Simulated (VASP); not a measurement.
KMnF3:

```
K Mn F
1.0
     4.18690    0.00000    0.00000
     0.00000    4.18690    0.00000
     0.00000    0.00000    4.18690
K Mn F
1 1 3
Direct
  0.50000 0.50000 0.50000
  0.00000 0.00000 0.00000
  0.50000 0.00000 0.00000
  0.00000 0.50000 0.00000
  0.00000 0.00000 0.50000
```

Program: VASP 6.6.1. Alike in all runs: task single point; potentials or basis VASP PAW PBE potentials, release 64 (K_sv, Mn_pv, F); cell as given; k mesh 5 × 5 × 5; cutoff (eV) 520; smearing gaussian 0.05 eV.

Question: Order these runs on this cell by their band gap on the k mesh, lowest first.
A. level PBEsol+U; spin collinear, ferromagnetic start; U Mn d U = 3 eV
B. level PBEsol+U; spin collinear, random start; U Mn d U = 2 eV
C. level PBE; spin collinear, ferromagnetic start

Answer: C (1.46 eV), B (1.98 eV), A (2.31 eV).

Caveats: an odd mesh through Γ misses points on the zone boundary, where band edges often lie; a cell with one magnetic atom can't hold antiferromagnetic order, which such compounds often take.

Wall times with 5 atoms in the input: PBE single point, 24 s; PBEsol+U single point (2 runs), 26 to 44 s each. They ran on one MPI rank of AMD EPYC 9R45 (Zen 5). Launch command: `mpirun -np 1 vasp_std > vasp.out`. The times give a sense of scale, and aren't a controlled comparison. The hosts were shared with other jobs.
